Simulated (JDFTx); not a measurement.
Input of a JDFTx 1.7.0 (patched build) run:

Contents of BaO.in:

```
lattice \
    0.0000000000     5.1967468427     5.1967468427 \
    5.1967468427     0.0000000000     5.1967468427 \
    5.1967468427     5.1967468427     0.0000000000
coords-type Lattice
ion Ba    -0.0122640000     0.0104160000     0.0059950000 1
ion O      0.5033200000     0.5062300000     0.5031880000 1

ion-species pseudo/Ba.upf
ion-species pseudo/O.upf
elec-cutoff 42 336
elec-ex-corr gga-PBE
kpoint-folding 8 8 8
elec-smearing Fermi 0.0018374661
elec-n-bands 14
electronic-SCF nIterations 100 energyDiffThreshold 1e-09
electronic-minimize nIterations 30 energyDiffThreshold 1e-7
converge-empty-states yes
forces-output-coords Cartesian

dump-name run.$VAR
dump End Ecomponents EigStats BandEigs Kpoints Forces Stress
```

Potentials or basis: PseudoDojo-SR-PBE-0.5-standard with smoothed tails.

Launch:

```sh
$ jdftx -c 1 -i BaO.in -o BaO.out
```

(1) What does it give for the band gap on the k mesh?

(2) What does it give for the pressure?

(3) Estimate the largest force.

Answers

(1) 1.99 eV, direct.

(2) 2.8 GPa.

(3) 0.026 eV/Å.

Caveat: the empty levels aren't tightly converged; spin-orbit coupling is left out, which moves the levels of the heavy elements.

A run of the PBE single point behind this (2 atoms in its input) took 44 min on one thread of Arm Neoverse V1. The host was shared, so the time is rough.
